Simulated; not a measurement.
An input and the part of its output that reports the observables at the nuclei.

The cell is a Materials Project structure (computed, not necessarily an observed phase), atoms as given.

```yaml
crystal:
  lattice:
    - [6.6126660627, 3.8178245314, 2.9456172932]
    - [-6.6126660627, 3.8178245314, 2.9456172932]
    - [0.0, -7.6356490627, 2.9456172932]
  atoms:
    - { symbol: Li, position: [0.89829209, 0.7230631, 0.12328512] }
    - { symbol: Li, position: [0.12328512, 0.89829209, 0.7230631] }
    - { symbol: Li, position: [0.7230631, 0.12328512, 0.89829209] }
    - { symbol: Li, position: [0.10170791, 0.2769369, 0.87671488] }
    - { symbol: Li, position: [0.87671488, 0.10170791, 0.2769369] }
    - { symbol: Li, position: [0.2769369, 0.87671488, 0.10170791] }
    - { symbol: Li, position: [0.56141085, 0.38736126, 0.79512562] }
    - { symbol: Li, position: [0.79512562, 0.56141085, 0.38736126] }
    - { symbol: Li, position: [0.38736126, 0.79512562, 0.56141085] }
    - { symbol: Li, position: [0.43858915, 0.61263874, 0.20487438] }
    - { symbol: Li, position: [0.20487438, 0.43858915, 0.61263874] }
    - { symbol: Li, position: [0.61263874, 0.20487438, 0.43858915] }
    - { symbol: Be, position: [0.2339647, 0.05242837, 0.46085892] }
    - { symbol: Be, position: [0.46085892, 0.2339647, 0.05242837] }
    - { symbol: Be, position: [0.05242837, 0.46085892, 0.2339647] }
    - { symbol: Be, position: [0.7660353, 0.94757163, 0.53914108] }
    - { symbol: Be, position: [0.53914108, 0.7660353, 0.94757163] }
    - { symbol: Be, position: [0.94757163, 0.53914108, 0.7660353] }
    - { symbol: F, position: [0.73372695, 0.39705872, 0.6885185] }
    - { symbol: F, position: [0.39705872, 0.6885185, 0.73372695] }
    - { symbol: F, position: [0.6885185, 0.73372695, 0.39705872] }
    - { symbol: F, position: [0.26627305, 0.60294128, 0.3114815] }
    - { symbol: F, position: [0.60294128, 0.3114815, 0.26627305] }
    - { symbol: F, position: [0.3114815, 0.26627305, 0.60294128] }
    - { symbol: F, position: [0.02643629, 0.97476236, 0.30776084] }
    - { symbol: F, position: [0.30776084, 0.02643629, 0.97476236] }
    - { symbol: F, position: [0.97476236, 0.30776084, 0.02643629] }
    - { symbol: F, position: [0.97356371, 0.02523764, 0.69223916] }
    - { symbol: F, position: [0.69223916, 0.97356371, 0.02523764] }
    - { symbol: F, position: [0.02523764, 0.69223916, 0.97356371] }
    - { symbol: F, position: [0.24322342, 0.92940429, 0.57188698] }
    - { symbol: F, position: [0.57188698, 0.24322342, 0.92940429] }
    - { symbol: F, position: [0.92940429, 0.57188698, 0.24322342] }
    - { symbol: F, position: [0.75677658, 0.07059571, 0.42811302] }
    - { symbol: F, position: [0.42811302, 0.75677658, 0.07059571] }
    - { symbol: F, position: [0.07059571, 0.42811302, 0.75677658] }
    - { symbol: F, position: [0.36318874, 0.03579386, 0.35657969] }
    - { symbol: F, position: [0.35657969, 0.36318874, 0.03579386] }
    - { symbol: F, position: [0.03579386, 0.35657969, 0.36318874] }
    - { symbol: F, position: [0.63681126, 0.96420614, 0.64342031] }
    - { symbol: F, position: [0.64342031, 0.63681126, 0.96420614] }
    - { symbol: F, position: [0.96420614, 0.64342031, 0.63681126] }
kpoints:
  mp_grid: { grid: [3, 3, 3] }
scf:
  occupations: { method: fermi_dirac, width: 0.02 }
hamiltonian:
  xc: pbe
  pseudopotentials: { kind: paw }
output:
  forces: true
  stress: true
  populations: true
  efg:
    quadrupole_moments_barn: { Li: -0.0401, Be: 0.05288 }
    contact_densities: true
```

```sh
dft run input.yaml --threads 1 --pin off --max-ram 2560MiB --backend cpu --events-out ev --progress --plain --runs-dir out
```

Of the output, the block on the nuclei alone is shown; the set-up, the SCF iterations, energies, forces and stress are cut. One atom of each set with nearly equal values is shown.

```
--- PAW observables at the nuclei: V_zz in 10²¹ V/m², potentials from the cell's mean, atoms counted from 1 ---
  atom   1  Li V_zz =    -0.030512   η = 0.7690   by run symmetry: allowed   C_q = +0.0296 MHz
            electrostatic potential = -165.515147 V   contact ρ = 94.610175 e/Å³
  atom   7  Li V_zz =    -0.051524   η = 0.8367   by run symmetry: allowed   C_q = +0.0500 MHz
            electrostatic potential = -165.402373 V   contact ρ = 94.587943 e/Å³
  atom  13  Be V_zz =    -0.040137   η = 0.7881   by run symmetry: allowed   C_q = -0.0513 MHz
            electrostatic potential = -237.442822 V   contact ρ = 238.490254 e/Å³
  atom  19  F  V_zz =    +6.157924   η = 0.5063   by run symmetry: allowed
            electrostatic potential = -732.949711 V   contact ρ = 3125.359390 e/Å³
  atom  25  F  V_zz =    +6.079892   η = 0.5085   by run symmetry: allowed
            electrostatic potential = -733.004427 V   contact ρ = 3125.301682 e/Å³
  atom  31  F  V_zz =    +6.345499   η = 0.5083   by run symmetry: allowed
            electrostatic potential = -733.126175 V   contact ρ = 3125.284141 e/Å³
  atom  37  F  V_zz =    +5.870034   η = 0.5786   by run symmetry: allowed
            electrostatic potential = -733.002505 V   contact ρ = 3125.334296 e/Å³
```

The run took 56 s of wall time (57 s of CPU time) and 0.92 GiB at its peak, on 1 thread of Arm Neoverse V1 (aarch64; 8 cores open to the job, memory cap 2.5 GiB, no GPU), a shared host with a load of 0.7 a core.

With these PAW files V_zz is typically within 2 to 3 % of all-electron values, but misses above 10 % occur on Li.
